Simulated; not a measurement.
# Pressure coefficients of NaCl

```xyz
2
Lattice="0.0000 2.8317 2.8317 2.8317 0.0000 2.8317 2.8317 2.8317 0.0000" Properties=species:S:1:pos:R:3 pbc="T T T"
Na    0.0000    0.0000    0.0000
Cl    2.8317    2.8317    2.8317
```

Structure: COD 4320809, as refined from experiment and not relaxed. It was measured hot, at 423 K.

Theory: DFT, PBE, all-electron LAPW, scalar-relativistic.

Numerical set-up: a Γ-centred 7×7×7 k mesh, Fermi–Dirac smearing of 0.03 eV, basis error target 0.25 meV/atom, no spin polarisation.

The cell is scaled evenly with fractional coordinates held. Semilocal gaps are too small, but their slopes carry over better.

```tsv
V/V(cell)	P (GPa)	gap on the k mesh (eV)
0.9600	1.58	5.220
0.9800	0.98	5.138
1.0000	0.43	5.060
1.0200	-0.05	4.986
```

Q: From the rows at 0.9800 and 1.0200, what is the bulk modulus at the cell's volume?

A: B = −ΔP/Δln V = −[(-0.05) − (0.98)]/0.04001 = 25.7 GPa.

Q: What are the gap's volume deformation potential and pressure coefficient?

A: dEg/dln V = (4.986 − 5.138)/0.04001 = -3.80 eV, and dEg/dP = −(dEg/dln V)/B = 148 meV/GPa: pressure widens the gap.

Q: Predict the row at V/V(cell) = 1.0400. How far is a linear estimate of P off?

A: P = -0.48 GPa, gap 4.916 eV. The linear estimate P(cell) − B ln(V/V(cell)) = -0.58 GPa misses by 0.10 GPa, since the modulus falls on expansion.

Run times: 5 timed runs behind this (inputs of 2 atoms) took 3.5 to 6.7 s of wall time each (median 3.6 s), on one thread (processor not recorded). Launch command: `dft run input.yaml --threads 1 --pin off --max-ram 2048MiB --backend cpu --events-out ev --progress --plain --runs-dir out`. The program was a development build.
